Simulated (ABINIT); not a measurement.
# CuO (Tenorite) (C2/c) in ABINIT: notebook

The runs below take CuO (Tenorite) through single point, with LDA, PBE, PBEsol.

Everything below comes from runs of ABINIT 10.8.3 (patched build). Logs are shortened: lines on timing, memory, paths and dates and some standing lists are left out, and cuts for length are marked. The log counts tension as positive stress, the text compression.

## Step 1: The crystal as given

The structure is monoclinic, space group C2/c (No. 15). The conventional cell has a = 4.684 Å, b = 3.423 Å, c = 5.129 Å, α = 90.00°, β = 99.54°, γ = 90.00°. Cu (site symmetry -1) is surrounded by 4 O at 1.95 to 1.96 Å. O (site symmetry 2) has 4 Cu at 1.95 to 1.96 Å as nearest neighbours.

## Step 2: Single point, LDA

run.abi reads:

```
pp_dirpath "./"
pseudos "Cu.upf, O.upf"

acell 5.4811209356 5.4811209356 9.692027348
rprim
     0.8073996500    -0.5900049196     0.0000000000
     0.8073996500     0.5900049196     0.0000000000
    -0.1657361228     0.0000000000     0.9861701362
ntypat 2
znucl 29 8
natom 4
typat 1 1 2 2
xred
     0.5000000000     0.0000000000     0.5000000000
     0.0000000000     0.5000000000     0.0000000000
     0.4184000000     0.5816000000     0.7500000000
     0.5816000000     0.4184000000     0.2500000000
chkprim 0
chksymtnons 0
tolsym 1.0e-6

ecut 42.0

kptopt 1
ngkpt 8 8 4
nshiftk 1
shiftk 0.0 0.0 0.0

ixc 7

nband 30
occopt 3
tsmear 0.00183747

nstep 100
tolvrs 1.0e-10

iomode 3
prtwf 0
prteig 0
prtebands 0
enunit 2
prtden 1
prtvha 1
prtvclmb 1
prtpot 1
prtelf 1
```

Potentials or basis: PseudoDojo NC SR LDA v0.4.1 standard.

On the command line:

```
$ mpirun --bind-to none -np 4 abinit run.abi > log 2>&1
```

run.abo:

```text
.Version 10.8.3 of ABINIT
 Symmetries : space group C2/c (# 15); Bravais mC (1-face-center monocl.)
================================================================================
 Values of the parameters that define the memory need of the present run
     intxc =       0    ionmov =       0      iscf =       7    lmnmax =       6
     lnmax =       6     mgfft =      60  mpssoang =       3    mqgrid =    3001
     natom =       4  nloc_mem =       1    nspden =       1   nspinor =       1
    nsppol =       1      nsym =       4    n1xccc =    2501    ntypat =       2
    occopt =       3   xclevel =       1
       mpw =        3580          nfft =       61440          nkpt =          78
================================================================================
================================================================================

--------------------------------------------------------------------------------
------------- Echo of variables that govern the present computation ------------
--------------------------------------------------------------------------------
 -outvars: echo values of preprocessed input variables --------
            acell      5.4811209356E+00  5.4811209356E+00  9.6920273480E+00 Bohr
              amu      6.35460000E+01  1.59994000E+01
          chkprim           0
      chksymtnons           0
             ecut      4.20000000E+01 Hartree
           enunit           2
                       outvar_i_n : Printing only first  50 k-points.
              ixc           7
                       outvar_i_n : Printing only first  50 k-points.
         kptrlatt        8    0    0      0    8    0      0    0    4
          kptrlen      3.87681094E+01
            natom           4
            nband          30
            ngfft          32      32      60
             nkpt          78
            nstep         100
             nsym           4
           ntypat           2
                       prtocc : prtvol=0, do not print more k-points.
           occopt           3
        prtebands           0
           prteig           0
           prtelf           1
           prtpot           1
         prtvclmb           1
           prtvha           1
            prtwf           0
            rprim      8.0739965000E-01 -5.9000491960E-01  0.0000000000E+00
                       8.0739965000E-01  5.9000491960E-01  0.0000000000E+00
                      -1.6573612280E-01  0.0000000000E+00  9.8617013620E-01
          spgroup          15
           tolsym      1.00000000E-06
           tolvrs      1.00000000E-10
           tsmear      1.83747000E-03 Hartree
            typat      1  1  2  2
                       outvars : Printing only first  50 k-points.
           xangst      7.4591128620E-01 -8.5564999938E-01  2.5289346956E+00
[... 164 lines left out ...]
 frms,max,avg= 3.9272157E-03 9.6196746E-03   0.000E+00  0.000E+00  0.000E+00 h/b

 cartesian forces (eV/Angstrom) at end:
    1     -0.00000000000000    -0.00000000000000    -0.00000000000000
    2     -0.00000000000000    -0.00000000000000    -0.00000000000000
    3     -0.00000000000000    -0.49466355773241    -0.00000000000000
    4      0.00000000000000     0.49466355773241     0.00000000000000
 frms,max,avg= 2.0194555E-01 4.9466356E-01   0.000E+00  0.000E+00  0.000E+00 e/A
 length scales=  5.481120935600  5.481120935600  9.692027348000 bohr
              =  2.900484287355  2.900484287355  5.128799996531 angstroms
 Fermi (or HOMO) energy (hartree) =   0.24205   Average Vxc (hartree)=  -0.47409
 Eigenvalues (hartree) for nkpt=  78  k points:
 kpt#   1, nband= 30, wtk=  0.00391, kpt=  0.0000  0.0000  0.0000 (reduced coord)
  -3.86385   -3.86382   -2.32089   -2.32088   -2.31937   -2.31905   -2.30425   -2.30423
  -0.48144   -0.42976   -0.06285    0.03407    0.04956    0.12050    0.12586    0.12647
   0.13016    0.13429    0.14156    0.14783    0.15613    0.16287    0.16521    0.18356
   0.24984    0.27607    0.30387    0.45889    0.53553    0.72435
      occupation numbers for kpt#   1
   2.00000    2.00000    2.00000    2.00000    2.00000    2.00000    2.00000    2.00000
   2.00000    2.00000    2.00000    2.00000    2.00000    2.00000    2.00000    2.00000
   2.00000    2.00000    2.00000    2.00000    2.00000    2.00000    2.00000    2.00000
   0.02837    0.00000    0.00000    0.00000    0.00000    0.00000
 prteigrs : prtvol=0 or 1, do not print more k-points.

 Fermi (or HOMO) energy (eV) =   6.58638   Average Vxc (eV)= -12.90067
 Eigenvalues (   eV  ) for nkpt=  78  k points:
 kpt#   1, nband= 30, wtk=  0.00391, kpt=  0.0000  0.0000  0.0000 (reduced coord)
-105.14067 -105.13995  -63.15465  -63.15435  -63.11336  -63.10451  -62.70178  -62.70129
 -13.10062  -11.69442   -1.71013    0.92715    1.34848    3.27889    3.42475    3.44149
   3.54174    3.65425    3.85198    4.02258    4.24852    4.43193    4.49561    4.99495
   6.79845    7.51229    8.26878   12.48707   14.57241   19.71047
 prteigrs : prtvol=0 or 1, do not print more k-points.

--- !EnergyTerms
iteration_state     : {dtset: 1, }
comment             : Components of total free energy in Hartree
kinetic             :  1.95798644746584E+02
hartree             :  1.34933569120576E+02
xc                  : -5.41866212035406E+01
Ewald energy        : -2.48584466506362E+02
psp_core            :  1.02471018802460E+01
local_psp           : -3.77551821569880E+02
non_local_psp       : -7.25166502617859E+01
internal            : -4.11860243794162E+02
'-kT*entropy'       : -6.58761801711377E-04
total_energy        : -4.11860902555964E+02
total_energy_eV     : -1.12073060990687E+04
band_energy         : -4.14456598343440E+01
...

 Cartesian components of stress tensor (hartree/bohr^3)
  sigma(1 1)=  4.04718868E-04  sigma(3 2)=  0.00000000E+00
  sigma(2 2)=  2.29327462E-04  sigma(3 1)= -1.37339146E-05
  sigma(3 3)=  4.67119974E-04  sigma(2 1)=  0.00000000E+00

-Cartesian components of stress tensor (GPa)         [Pressure= -1.0799E+01 GPa]
- sigma(1 1)=  1.19072402E+01  sigma(3 2)=  0.00000000E+00
- sigma(2 2)=  6.74704686E+00  sigma(3 1)= -4.04065719E-01
- sigma(3 3)=  1.37431441E+01  sigma(2 1)=  0.00000000E+00

== END DATASET(S) ==============================================================
================================================================================

 -outvars: echo values of variables after computation  --------
            acell      5.4811209356E+00  5.4811209356E+00  9.6920273480E+00 Bohr
           etotal     -4.1186090256E+02
            fcart     -0.0000000000E+00 -0.0000000000E+00 -0.0000000000E+00
                      -0.0000000000E+00 -0.0000000000E+00 -0.0000000000E+00
                      -3.4201649724E-19 -9.6196746197E-03 -9.7693072222E-20
                       3.4201649724E-19  9.6196746197E-03  9.7693072222E-20
            rprim      8.0739965000E-01 -5.9000491960E-01  0.0000000000E+00
                       8.0739965000E-01  5.9000491960E-01  0.0000000000E+00
                      -1.6573612280E-01  0.0000000000E+00  9.8617013620E-01
           strten      4.0471886842E-04  2.2932746156E-04  4.6711997390E-04
                       0.0000000000E+00 -1.3733914635E-05  0.0000000000E+00
           xangst      7.4591128620E-01 -8.5564999938E-01  2.5289346956E+00
                       1.1709249992E+00  8.5564999938E-01  0.0000000000E+00
                       1.7043294289E+00  2.7928415980E-01  3.7934020433E+00
                       2.1293431419E+00 -2.7928415980E-01  1.2644673478E+00
             xred      5.0000000000E-01 -1.5095103929E-17  5.0000000000E-01
                      -1.7326724090E-17  5.0000000000E-01  0.0000000000E+00
                       4.1840000000E-01  5.8160000000E-01  7.5000000000E-01
                       5.8160000000E-01  4.1840000000E-01  2.5000000000E-01
 Calculation completed.
```

Run time: 68 s. Hardware: 4 MPI ranks of Arm Neoverse V2, shared host; peak memory 0.36 GiB.

Results:

```yaml
Free_energy: -11207.3061 eV
Largest_force: 0.495 eV/Å
Band_gap_on_the_k_mesh: none (metal or under the smearing width)
Valence_electrons_inside_the_program's_atomic_spheres: Cu 17.31; O 6.17
```

Forces in eV/Å, atoms in the order of the input:
```
Cu   0.000  0.000  0.000
Cu   0.000  0.000  0.000
O    0.000 -0.495  0.000
O    0.000  0.495  0.000
```

Caveat: the cutoff is too short for stress, so the log's stress isn't used; the run has no spin polarisation; semilocal functionals often make such compounds metallic where correlation or magnetic order opens a gap, which also shifts bond lengths.

## Step 3: Single point, PBE

run.abi: that of step 2 with these lines changed.

```diff
@@ -28,3 +28,3 @@
 
-ixc 7
+ixc 11
 
@@ -32,3 +32,3 @@
 occopt 3
-tsmear 0.00183747
+tsmear 0.05 eV
 
@@ -39,9 +39,5 @@
 prtwf 0
+prtden 0
 prteig 0
 prtebands 0
-enunit 2
-prtden 1
-prtvha 1
-prtvclmb 1
-prtpot 1
-prtelf 1
+enunit 1
```

Potentials or basis: PseudoDojo NC SR PBE v0.4.1 standard.

On the command line:

```
$ mpirun --bind-to none -np 4 abinit run.abi > log 2>&1
```

run.abo:

```text
.Version 10.8.3 of ABINIT
 Symmetries : space group C2/c (# 15); Bravais mC (1-face-center monocl.)
================================================================================
 Values of the parameters that define the memory need of the present run
     intxc =       0    ionmov =       0      iscf =       7    lmnmax =       6
     lnmax =       6     mgfft =      60  mpssoang =       3    mqgrid =    3001
     natom =       4  nloc_mem =       1    nspden =       1   nspinor =       1
    nsppol =       1      nsym =       4    n1xccc =    2501    ntypat =       2
    occopt =       3   xclevel =       2
       mpw =        3580          nfft =       61440          nkpt =          78
================================================================================
================================================================================

--------------------------------------------------------------------------------
------------- Echo of variables that govern the present computation ------------
[... 236 lines left out ...]
            acell      5.4811209356E+00  5.4811209356E+00  9.6920273480E+00 Bohr
           etotal     -4.1221323999E+02
            fcart     -0.0000000000E+00 -0.0000000000E+00  1.6507025183E-31
                      -0.0000000000E+00 -0.0000000000E+00  1.6507025183E-31
                       2.2155610689E-19 -5.5732213764E-03  6.6587870982E-20
                      -2.2155610689E-19  5.5732213764E-03 -6.6587870983E-20
            rprim      8.0739965000E-01 -5.9000491960E-01  0.0000000000E+00
                       8.0739965000E-01  5.9000491960E-01  0.0000000000E+00
                      -1.6573612280E-01  0.0000000000E+00  9.8617013620E-01
           strten     -1.3896343821E-04 -1.9632956595E-04 -1.1751441754E-04
                       0.0000000000E+00  3.4126138258E-05  0.0000000000E+00
           xangst      7.4591128620E-01 -8.5564999938E-01  2.5289346956E+00
                       1.1709249992E+00  8.5564999938E-01  0.0000000000E+00
                       1.7043294289E+00  2.7928415980E-01  3.7934020433E+00
                       2.1293431419E+00 -2.7928415980E-01  1.2644673478E+00
             xred      5.0000000000E-01 -1.5095103929E-17  5.0000000000E-01
                      -1.7326724090E-17  5.0000000000E-01  0.0000000000E+00
                       4.1840000000E-01  5.8160000000E-01  7.5000000000E-01
                       5.8160000000E-01  4.1840000000E-01  2.5000000000E-01
 Calculation completed.
```

It took 80 s on 4 MPI ranks of Arm Neoverse V1, shared host; peak memory 0.4 GiB.

Results:

```yaml
Free_energy: -11216.8937 eV
Largest_force: 0.287 eV/Å
Band_gap_on_the_k_mesh: none (metal or under the smearing width)
Valence_electrons_inside_the_program's_atomic_spheres: Cu 17.30; O 6.20
```

Forces on the atoms (eV/Å):
```
Cu   0.000  0.000  0.000
Cu   0.000  0.000  0.000
O    0.000 -0.287  0.000
O    0.000  0.287  0.000
```

Levels at points of the mesh, in eV from the Fermi level:
| k point | band 22 | band 23 | band 24 | band 25 | band 26 | band 27 | band 28 | band 29 |
| --- | --- | --- | --- | --- | --- | --- | --- | --- |
| (0.00, 0.00, 0.00) | -2.15 | -2.09 | -1.60 | 0.20 | 0.92 | 1.68 | 5.98 | 8.08 |
| (0.50, 0.00, 0.00) | -1.54 | -1.49 | -1.35 | -0.02 | 0.23 | 4.80 | 6.25 | 6.88 |
| (0.50, 0.50, 0.00) | -2.06 | -1.65 | -1.15 | -0.62 | 1.04 | 3.28 | 7.03 | 8.44 |
| (0.00, 0.00, 0.50) | -2.17 | -1.49 | -1.49 | 0.22 | 0.22 | 3.88 | 3.88 | 11.63 |
| (0.50, 0.00, 0.50) | -2.08 | -1.66 | -1.54 | -0.09 | 0.73 | 5.05 | 6.47 | 8.00 |
| (0.50, 0.50, 0.50) | -1.61 | -1.25 | -1.25 | -0.43 | -0.43 | 5.16 | 5.16 | 8.95 |

Caveat: the cutoff is too short for stress, so the log's stress isn't used; the run has no spin polarisation; semilocal functionals often make such compounds metallic where correlation or magnetic order opens a gap, which also shifts bond lengths.

[end of part 1 of 3]
